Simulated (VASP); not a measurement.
Input of a VASP 6.6.1 run:

The input INCAR:

```
  PREC = Accurate
  ENCUT = 520
  EDIFF = 1E-7
  ISMEAR = -1
  SIGMA = 0.05
  LREAL = F
  LASPH = T
  NELM = 100
  ALGO = Normal
  ISIF = 2
  LWAVE = F
  LCHARG = F
  GGA = PE
  NBANDS = 12
```

The input KPOINTS:

```
regular mesh
0
Gamma
  7 7 7
```

The input POSCAR:

```
CsH
1.0
    0.0000000000      3.1880000000      3.1880000000
    3.1880000000      0.0000000000      3.1880000000
    3.1880000000      3.1880000000      0.0000000000
Cs H
1 1
Direct
    0.0020850000      0.0096250000      0.0022070000
    0.5024040000      0.4924430000      0.5070100000
```

Potentials or basis: VASP PAW PBE potentials, release 64 (Cs_sv, H).

The run is started by

```sh
$ cat potpaw_PBE.64/Cs_sv/POTCAR potpaw_PBE.64/H/POTCAR > POTCAR
$ mpirun -np 1 vasp_std > vasp.out
```

**Question.** What does it give for the largest force?

**Answer.** 0.035 eV/Å.

**Question.** What does it give for the band gap on the k mesh?

**Answer.** 2.56 eV, direct.

**Question.** Estimate the pressure.

**Answer.** 0.3 GPa.

Forces in eV/Å, atoms in the order of the input:
```
Cs  -0.020  0.008 -0.028
H    0.020 -0.008  0.028
```

Caveat: spin-orbit coupling is left out, which moves the levels of the heavy elements; an odd mesh through Γ misses points on the zone boundary, where band edges often lie.

The PBE single point behind this (2 atoms in its input) took 4.6 min of wall time on one MPI rank of AMD EPYC 7R43 (Zen 3). The host was shared, so the time is rough.
